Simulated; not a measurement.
A run of the program is set up as follows.

input.yaml

```yaml
crystal:
  lattice:
    - [2.4719999032, 0.0, 0.0]
    - [-1.2359999516, 2.1408147143, 0.0]
    - [0.0, 0.0, 4.02114408]
  atoms:
    - { symbol: Co, position: [0.6666666667, 0.3333333333, 0.75], spin: 3.0 }
    - { symbol: Co, position: [0.3333333333, 0.6666666667, 0.25], spin: 3.0 }
hamiltonian:
  xc: pbesol
  pseudopotentials: { kind: paw }
magnetization:
  spin_polarized: true
  initial_magnetization: 6.0
  spin_locking: { lock_magnetization: hard }
kpoints:
  mp_grid: { grid: [10, 10, 6] }
scf:
  occupations: { method: fermi_dirac, width: 0.05 }
  lower_state_search: "off"
output:
  forces: true
  stress: true
  eigenvalues: true
```

Potentials or basis: built-in PAW.

The run is started by

```sh
$ dft run input.yaml --threads 2 --pin off --max-ram 5632MiB --backend cpu --events-out ev --progress --plain --runs-dir out
```

Q: Estimate the pressure.

A: 41.8 GPa.

Stress tensor (GPa, compression positive):
```
40.45  0.00  0.00
 0.00 40.45  0.00
 0.00  0.00 44.43
```

Caveat: the pressure on the cell as given is tens of GPa; the total moment is fixed, so each spin has its own Fermi level; the PAW data sets come from PBE, with cores solved anew for the run's functional, which leaves a small shift of forces and pressure; the thresholds are loose for stress.

The PBEsol single point behind this (2 atoms in its input) took 2 s on 2 threads of Arm Neoverse V2, with a peak memory of 0.29 GiB. The host was shared, so the time is rough. The program was a development build.
